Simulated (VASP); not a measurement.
# MnSn3 (P6_3/mmc) in VASP: reference runs

Aim: a first look at MnSn3 with PBE, on the cell as given and on a disturbed one.

Program: VASP 6.6.1. These are calculated values, not measurements. Logs are shortened: lines on timing, memory, paths and dates and some standing lists are left out, and cuts for length are marked.

## (1) The crystal as given

It takes space group P6_3/mmc (No. 194, hexagonal). The conventional cell has a = 6.439 Å, b = 6.439 Å, c = 5.464 Å, α = 90.00°, β = 90.00°, γ = 120.00°. Sn (site symmetry mm2) is surrounded by 8 Sn at 3.14 to 3.33 Å and 4 Mn at 3.22 to 3.28 Å. Mn (site symmetry -6m2) is surrounded by 12 Sn at 3.22 to 3.28 Å.

The cell comes from a database or a generator and needn't be the stable form of this composition.

## (2) Single point, PBE, collinear spin, ferromagnetic start

INCAR reads:

```
PREC = Accurate
ENCUT = 520
EDIFF = 1E-7
ISMEAR = -1
SIGMA = 0.05
LREAL = False
LASPH = True
NELM = 120
ALGO = Normal
ISIF = 2
LWAVE = False
LCHARG = False
ISPIN = 2
MAGMOM = 0 0 0 0 0 0 4 4
LORBIT = 11
LMAXMIX = 4
GGA = PE
NBANDS = 69
```

KPOINTS reads:

```
regular mesh
0
Gamma
  5 5 5
```

POSCAR reads:

```
MnSn3
1.0
    6.4392643440      0.0000000000      0.0000000000
   -3.2196321720      5.5765665036      0.0000000000
    0.0000000000      0.0000000000      5.4641650000
Sn Mn
6 2
Direct
    0.3419319900      0.1709659950      0.7500000000
    0.8290340050      0.1709659950      0.7500000000
    0.8290340050      0.6580680100      0.7500000000
    0.6580680100      0.8290340050      0.2500000000
    0.1709659950      0.8290340050      0.2500000000
    0.1709659950      0.3419319900      0.2500000000
    0.6666666667      0.3333333333      0.2500000000
    0.3333333333      0.6666666667      0.7500000000
```

Potentials or basis: VASP PAW PBE potentials, release 64 (Sn_d, Mn_pv).

Started as:

```
cat potpaw_PBE.64/Sn_d/POTCAR potpaw_PBE.64/Mn_pv/POTCAR > POTCAR
mpirun -np 1 vasp_std > vasp.out
```

OUTCAR:

```text
PREC = Accurate
   ENCUT = 520
   EDIFF = 1E-7
   ISMEAR = -1
   LREAL = False
   LASPH = True
   NELM = 120
   ISIF = 2
   ISPIN = 2
   LORBIT = 11
   GGA = PE

 ion  position               nearest neighbor table
   1  0.342  0.171  0.750-   2 3.14   3 3.14   8 3.22   8 3.22   7 3.28   7 3.28   2 3.30   3 3.30
                             6 3.33   6 3.33   5 3.33   5 3.33
   2  0.829  0.171  0.750-   1 3.14   3 3.14   8 3.22   8 3.22   7 3.28   7 3.28   1 3.30   3 3.30
                             6 3.33   6 3.33   4 3.33   4 3.33
   3  0.829  0.658  0.750-   1 3.14   2 3.14   8 3.22   8 3.22   7 3.28   7 3.28   2 3.30   1 3.30
                             4 3.33   4 3.33   5 3.33   5 3.33
   4  0.658  0.829  0.250-   5 3.14   6 3.14   7 3.22   7 3.22   8 3.28   8 3.28   5 3.30   6 3.30
                             3 3.33   3 3.33   2 3.33   2 3.33
   5  0.171  0.829  0.250-   4 3.14   6 3.14   7 3.22   7 3.22   8 3.28   8 3.28   4 3.30   6 3.30
                             3 3.33   3 3.33   1 3.33   1 3.33
   6  0.171  0.342  0.250-   4 3.14   5 3.14   7 3.22   7 3.22   8 3.28   8 3.28   5 3.30   4 3.30
                             1 3.33   1 3.33   2 3.33   2 3.33
   7  0.667  0.333  0.250-   6 3.22   4 3.22   5 3.22   5 3.22   6 3.22   4 3.22   2 3.28   2 3.28
                             1 3.28   1 3.28   3 3.28   3 3.28
   8  0.333  0.667  0.750-   3 3.22   1 3.22   2 3.22   2 3.22   3 3.22   1 3.22   5 3.28   5 3.28
                             4 3.28   4 3.28   6 3.28   6 3.28

  LATTYP: Found a hexagonal cell.
 ALAT       =     6.4392643440
 C/A-ratio  =     0.8485697602

  Lattice vectors:

 A1 = (   6.4392643440,   0.0000000000,   0.0000000000)
 A2 = (  -3.2196321720,   5.5765665036,   0.0000000000)
 A3 = (   0.0000000000,   0.0000000000,   5.4641650000)

Analysis of symmetry for initial positions (statically):
=====================================================================
 Subroutine PRICEL returns:
 Original cell was already a primitive cell.

 Routine SETGRP: Setting up the symmetry group for a
 hexagonal supercell.

 Subroutine GETGRP returns: Found 24 space group operations
 (whereof 12 operations were pure point group operations)
 out of a pool of 24 trial point group operations.

The static configuration has the point symmetry D_3d.
 The point group associated with its full space group is D_6h.

Analysis of symmetry for dynamics (positions and initial velocities):
=====================================================================
 Subroutine PRICEL returns:
 Original cell was already a primitive cell.

 Routine SETGRP: Setting up the symmetry group for a
 hexagonal supercell.

 Subroutine GETGRP returns: Found 24 space group operations
 (whereof 12 operations were pure point group operations)
 out of a pool of 24 trial point group operations.

The dynamic configuration has the point symmetry D_3d.
 The point group associated with its full space group is D_6h.

Analysis of structural, dynamic, and magnetic symmetry:
=====================================================================
 Subroutine PRICEL returns:
 Original cell was already a primitive cell.

 Routine SETGRP: Setting up the symmetry group for a
 hexagonal supercell.

 Subroutine GETGRP returns: Found 24 space group operations
 (whereof 12 operations were pure point group operations)
 out of a pool of 24 trial point group operations.

The overall configuration has the point symmetry D_3d.
 The point group associated with its full space group is D_6h.

 Subroutine INISYM returns: Found 24 space group operations
 (whereof 12 operations are pure point group operations),
 and found     1 'primitive' translations

----------------------------------------------------------------------------------------

                                     Primitive cell

  volume of cell :     196.2126

  direct lattice vectors                    reciprocal lattice vectors
     6.439264344  0.000000000  0.000000000     0.155297243  0.089660905  0.000000000
    -3.219632172  5.576566504  0.000000000     0.000000000  0.179321810  0.000000000
     0.000000000  0.000000000  5.464165000     0.000000000  0.000000000  0.183010579

  length of vectors
     6.439264344  6.439264344  5.464165000     0.179321810  0.179321810  0.183010579

  position of ions in fractional coordinates (direct lattice)
     0.341931990  0.170965995  0.750000000
[... 70 lines left out ...]
 SYSTEM =  unknown system
   PREC   = accura    normal or accurate (medium, high low for compatibility)
   ISTART =      0    job   : 0-new  1-cont  2-samecut
   ICHARG =      2    charge: 1-file 2-atom 10-const
   ISPIN  =      2    spin polarized calculation?
   LNONCOLLINEAR =      F non collinear calculations
   LSORBIT =      F    spin-orbit coupling
   LASPH  =      T    aspherical Exc in radial PAW
   ENCUT  =  520.0 eV  38.22 Ry    6.18 a.u.  11.97 11.97 10.16*2*pi/ulx,y,z
   NELM   =    120;   NELMIN=  2; NELMDL= -5     # of ELM steps
   EDIFF  = 0.1E-06   stopping-criterion for ELM
   LREAL  =      F    real-space projection
   EDIFFG = 0.1E-05   stopping-criterion for IOM
   NSW    =      0    number of steps for IOM
   IBRION =     -1    ionic relax: 0-MD 1-quasi-New 2-CG
   NFREE  =      0    steps in history (QN), initial steepest desc. (CG)
   ISIF   =      2    stress and relaxation
   ISYM   =      2    0-nonsym 1-usesym 2-fastsym
   POTIM  = 0.5000    time-step for ionic-motion
   TEBEG  =    0.0;   TEEND  =   0.0 temperature during run
   PSTRESS=    0.0 pullay stress
   NELECT =     110.0000    total number of electrons
   NUPDOWN=      -1.0000    fix difference up-down
   EMIN   =  10.00;   EMAX   =-10.00  energy-range for DOS
   EFERMI =   0.00;   METHOD = LEGACY
   ISMEAR =    -1;   SIGMA  =   0.05  broadening in eV -4-tet -1-fermi 0-gaus
   EFERMI_NEDOS =   21; number of points for ismear=-14 and -15
   IALGO  =     38    algorithm
   IMIX   =      4    mixing-type and parameters
     AMIX     =   0.40;   BMIX     =  1.00
     AMIX_MAG =   1.60;   BMIX_MAG =  1.00
  volume/ion in A,a.u.               =      24.53       165.51
  Fermi-wavevector in a.u.,A,eV,Ry     =   1.349885  2.550913 24.792390  1.822189
  Thomas-Fermi vector in A             =   2.477435
   LORBIT       =     11    0 simple, 1 ext, 2 COOP (PROOUT), +10 PAW based schemes
   GGA     = PE    functional components
   LHFCALC =     F    Hartree Fock is set to
   AEXX    =    0.0000 exact exchange contribution
   IVDW    =     0    specifies the selected vdW correction
   LEPSILON=     F    determine dielectric tensor
   LRPA    =     F    only Hartree local field effects (RPA)
 spin polarized calculation
  energy-cutoff  :      520.00
  volume of cell :      196.21
 maximum number of plane-waves:      5296
 NGX is ok and might be reduce to    48
   NGX = 23   NGY = 23   NGZ = 21

 number of electron     109.9999981 magnetization       7.9739314

 Free energy of the ion-electron system (eV)
  ---------------------------------------------------
  ext. energy  EPLUGINS =         0.00000000
  ---------------------------------------------------
  free energy    TOTEN  =       -38.87647861 eV

  energy without entropy =      -38.83158929  energy(sigma->0) =      -38.85403395

 E-fermi :   8.0289     XC(G=0): -10.5516

 val. band max:        8.0178112093   @ k =   0.4000   0.2000   0.0000
 cond. band min:       8.0547941922   @ k =   0.4000   0.2000   0.2000
 fundamental gap:      0.0369829830
 Fermi energy:         8.0288552565

 spin component 1

 k-point     1 :       0.0000    0.0000    0.0000
  band No.  band energies     occupation
      1     -42.3577      1.00000
      2     -42.3577      1.00000
      3     -42.3576      1.00000
      4     -42.3576      1.00000
      5     -42.2853      1.00000
      6     -42.2852      1.00000
[... 1039 lines left out ...]
     66      10.9240      0.00000
     67      11.4489      0.00000
 Fermi energy:         8.0288552565

 spin component 2

 k-point     1 :       0.0000    0.0000    0.0000
  band No.  band energies     occupation
      1     -38.2078      1.00000
      2     -38.2078      1.00000
      3     -38.2077      1.00000
      4     -38.2077      1.00000
      5     -38.1800      1.00000
      6     -38.1799      1.00000
[... 1039 lines left out ...]
     66      11.4368      0.00000
     67      12.1649      0.00000
 [bands above 67 left out]

------------------------ aborting loop because EDIFF is reached ----------------------------------------

  FORCE on cell =-STRESS in cart. coord.  units (eV):
  Direction    XX          YY          ZZ          XY          YZ          ZX
  --------------------------------------------------------------------------------------
  -------------------------------------------------------------------------------------
  Total       -0.7392037     -0.7392037     -0.5809824      0.0000000      0.0000000      0.0000000
  in kB       -6.0359797     -6.0359797     -4.7440210      0.0000000      0.0000000      0.0000000
  external PRESSURE =      -5.6053268 kB  Pullay stress =       0.0000000 kB

 VOLUME and BASIS-vectors are now :
 -----------------------------------------------------------------------------
  energy-cutoff  :      520.00
  volume of cell :      196.21
      direct lattice vectors                 reciprocal lattice vectors
     6.439264344  0.000000000  0.000000000     0.155297243  0.089660905  0.000000000
    -3.219632172  5.576566504  0.000000000     0.000000000  0.179321810  0.000000000
     0.000000000  0.000000000  5.464165000     0.000000000  0.000000000  0.183010579

 POSITION                                       TOTAL-FORCE (eV/Angst)
 -----------------------------------------------------------------------------------
      1.65134      0.95340      4.09812         0.085894      0.049591     -0.000000
      4.78792      0.95340      4.09812        -0.085894      0.049591      0.000000
      3.21963      3.66976      4.09812         0.000000     -0.099182      0.000000
      1.56829      4.62316      1.36604        -0.085894     -0.049591      0.000000
     -1.56829      4.62316      1.36604         0.085894     -0.049591     -0.000000
      0.00000      1.90681      1.36604        -0.000000      0.099182     -0.000000
      3.21963      1.85886      1.36604         0.000000     -0.000000     -0.000000
     -0.00000      3.71771      4.09812        -0.000000      0.000000     -0.000000
 -----------------------------------------------------------------------------------
    total drift:                               -0.000000      0.000000     -0.000000

  FREE ENERGIE OF THE ION-ELECTRON SYSTEM (eV)
  ---------------------------------------------------
  free  energy   TOTEN  =       -38.8764786067 eV

  energy  without entropy=      -38.8315892935  energy(sigma->0) =      -38.85403395

 total charge

# of ion       s       p       d       tot
------------------------------------------
    1        1.271   0.945   9.982  12.198
    2        1.271   0.945   9.982  12.198
    3        1.271   0.945   9.982  12.198
    4        1.271   0.945   9.982  12.198
    5        1.271   0.945   9.982  12.198
    6        1.271   0.945   9.982  12.198
    7        0.258   6.106   4.969  11.333
    8        0.258   6.106   4.969  11.333
--------------------------------------------------
tot          8.139  17.884  69.829  95.853

 magnetization (x)

# of ion       s       p       d       tot
------------------------------------------
    1        0.013  -0.054   0.000  -0.041
    2        0.013  -0.054   0.000  -0.041
    3        0.013  -0.054   0.000  -0.041
    4        0.013  -0.054   0.000  -0.041
    5        0.013  -0.054   0.000  -0.041
    6        0.013  -0.054   0.000  -0.041
    7        0.058   0.027   3.857   3.942
    8        0.058   0.027   3.857   3.942
--------------------------------------------------
tot          0.192  -0.270   7.715   7.637
```

Run time: 8.5 min. Hardware: 1 thread of Intel Xeon 6975P-C (Granite Rapids), shared host; peak memory 0.53 GiB.

What came out:

```
Free energy                                           : -38.8765 eV
Pressure                                              : -0.6 GPa
Largest force                                         : 0.099 eV/Å
Band gap on the k mesh                                : none (metal or under the smearing width)
Net moment                                            : 7.97 μB per cell
Site moments                                          : Sn -0.04; Mn +3.94 μB
Valence electrons inside the program's atomic spheres : Sn 12.20; Mn 11.33
```

Forces in eV/Å, atoms in the order of the input:
```
Sn   0.086  0.050  0.000
Sn  -0.086  0.050  0.000
Sn   0.000 -0.099  0.000
Sn  -0.086 -0.050  0.000
Sn   0.086 -0.050  0.000
Sn   0.000  0.099  0.000
Mn   0.000  0.000  0.000
Mn   0.000  0.000  0.000
```

## (3) Single point, PBE, collinear spin, ferromagnetic start (atoms moved at random, drawn with an rms of 0.05 Å)

INCAR reads:

```
SYSTEM = MnSn3
  ALGO = Normal
  EDIFF = 1E-7
  ENCUT = 520
  GGA = PE
  ISIF = 2
  ISMEAR = -1
  ISPIN = 2
  LASPH = .TRUE.
  LCHARG = .TRUE.
  LELF = .TRUE.
  LMAXMIX = 4
  LORBIT = 11
  LREAL = .FALSE.
  LVHAR = .TRUE.
  LWAVE = .FALSE.
  MAGMOM = 0 0 0 0 0 0 4 4
  NBANDS = 69
  NELM = 150
  PREC = Accurate
  SIGMA = 0.05
```

KPOINTS reads:

```
k-points
0
G
  5 5 5
  0 0 0
```

POSCAR reads:

```
MnSn3
1.0
    6.4392643440      0.0000000000      0.0000000000
   -3.2196321720      5.5765665036      0.0000000000
    0.0000000000      0.0000000000      5.4641650000
Sn Mn
6 2
Direct
    0.3487660000      0.1740020000      0.7454980000
    0.8304410000      0.1763120000      0.7474570000
    0.8361370000      0.6622070000      0.7532380000
    0.6534660000      0.8210260000      0.2515580000
    0.1669370000      0.8240710000      0.2443190000
    0.1637030000      0.3413090000      0.2574190000
    0.6657070000      0.3316990000      0.2476720000
    0.3382640000      0.6656020000      0.7459540000
```

Potentials or basis: VASP PAW PBE potentials, release 64 (Sn_d, Mn_pv).

Started as:

```
cat potpaw_PBE.64/Sn_d/POTCAR potpaw_PBE.64/Mn_pv/POTCAR > POTCAR
mpirun -np 1 vasp_std > vasp.out
```

Run time: 29 min. Hardware: 1 thread of Intel Xeon 6975P-C (Granite Rapids), shared host; peak memory 1.1 GiB.

Results (log left out):

| Quantity | Value |
| --- | --- |
| Free energy | -38.8720 eV |
| Pressure | -0.5 GPa |
| Largest force | 0.124 eV/Å |
| Band gap on the k mesh | none (metal or under the smearing width) |
| Net moment | 7.95 μB per cell |
| Site moments | Sn -0.05, -0.04; Mn +3.94 μB |
| Valence electrons inside the program's atomic spheres | Sn 12.20; Mn 11.34, 11.33 |

Forces in eV/Å, atoms in the order of the input:
```
Sn   0.004  0.047  0.043
Sn   0.010 -0.038  0.068
Sn  -0.057 -0.030 -0.048
Sn  -0.098 -0.011 -0.021
Sn   0.076  0.084  0.033
Sn   0.062 -0.020 -0.106
Mn  -0.025 -0.041  0.007
Mn   0.028  0.010  0.023
```

Stress tensor (GPa, compression positive):
```
-0.51 -0.08  0.05
-0.08 -0.52 -0.02
 0.05 -0.02 -0.49
```

Levels at points of the mesh, in eV from the Fermi level:
Spin up:
```
           k point  band 55  band 56  band 57  band 58  band 59  band 60  band 61  band 62  band 63  band 64
(0.00, 0.00, 0.00)    -2.26    -1.48    -1.39    -0.87    -0.80    -0.19     0.01     0.33     1.06     1.58
```
Spin down:
```tsv
k point	band 48	band 49	band 50	band 51	band 52	band 53	band 54	band 55
(0.00, 0.00, 0.00)	-1.11	-1.01	-0.95	-0.86	-0.47	-0.36	0.53	0.73
```
